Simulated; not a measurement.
# Au: a faulty run and its cure

Intended: Au, PBE, plane waves and PAW. The input:

```yaml
crystal:
  lattice:
    - [1.411309965, -2.555933025, 0.0]
    - [1.411309965, 2.555933025, 0.0]
    - [0.0, 0.0, 4.89316961]
  atoms:
    - { symbol: Au, position: [0.66532797, 0.33467203, 0.25] }
    - { symbol: Au, position: [0.33467203, 0.66532797, 0.75] }
basis:
  ecutwfc: 420
kpoints:
  mp_grid: { grid: [16, 16, 10] }
hamiltonian:
  xc: pbe
scf:
  occupations: { method: gaussian, width: 0.1 }
  max_iter: 12
  convergence: { dr2_threshold: "1e-19 eV" }
output:
  forces: true
  stress: true
  eigenvalues: true
```

Output, shortened (HF is the Harris–Foulkes energy, dr2 the density residual in eV):

```text
Pseudopotential: Au, paw, valence charge 19, recommended cutoff 420 eV (normal)
Crystal: 2 atoms, lattice volume = 35.301 Å³
Basis set: ecut = 420 eV, 693 PW (Γ), exchange–correlation on 40×40×72 points (8 copies of the dense FFT grid, shifted against one another)
Bands: 23, of which v1, the nominal top of the filled ones, is band 19 counted from 1 (18 counted from 0)
Symmetry: 8 space group operations
Space group: Cmcm (ITA 63), of the structure as read, at distance tolerance 3.3e-5 Å
k-points: 438 of 2560
Initial density: superposition of atomic densities, corrected by the library's trained network
SCF iter   1: HF=-26298.629542 eV  Δρ=2.10e-3  dr2=4.00e-4
SCF iter   2: HF=-26298.631028 eV  Δρ=1.22e-3  dr2=1.47e-4
SCF iter   3: HF=-26298.631315 eV  Δρ=8.90e-5  dr2=9.37e-7
SCF iter   4: HF=-26298.631311 eV  Δρ=1.97e-5  dr2=7.07e-8
   ...
SCF iter  10: HF=-26298.631311 eV  Δρ=1.94e-9  dr2=9.71e-16
SCF iter  11: HF=-26298.631311 eV  Δρ=4.94e-10  dr2=5.37e-17
SCF iter  12: HF=-26298.631311 eV  Δρ=1.27e-10  dr2=4.95e-18
Error: did not converge after 12 iterations: dr2 = 4.95e-18 (threshold 1.00e-19), under the density mixer `msr1`, which `scf.mixing.algorithm: auto` chose by the deck's other keys (type `scf.mixing.algorithm: msr1` to keep it); raise `scf.max_iter`, which need not help a stalled SCF …
```

Problem. What is wrong, and how is it cured?

Solution. The fault is an SCF threshold too tight for the iterations allowed. The residual can't fall so far within the iterations allowed. The cure is the default threshold.

Fix:

```diff
 scf:
-  max_iter: 12
-  convergence: { dr2_threshold: "1e-19 eV" }
```

Result of the mended run: a pressure of 3.16 GPa, a largest force of 0.015 eV/Å, no gap.

This form isn't the element's structure at ambient conditions.

Timing: of two timed runs behind this (inputs of 2 atoms; 1 unconverged or failed), the shorter lasted 11 s of wall time and the longer 12 s, on 2 threads (processor not recorded). The program was a development build.
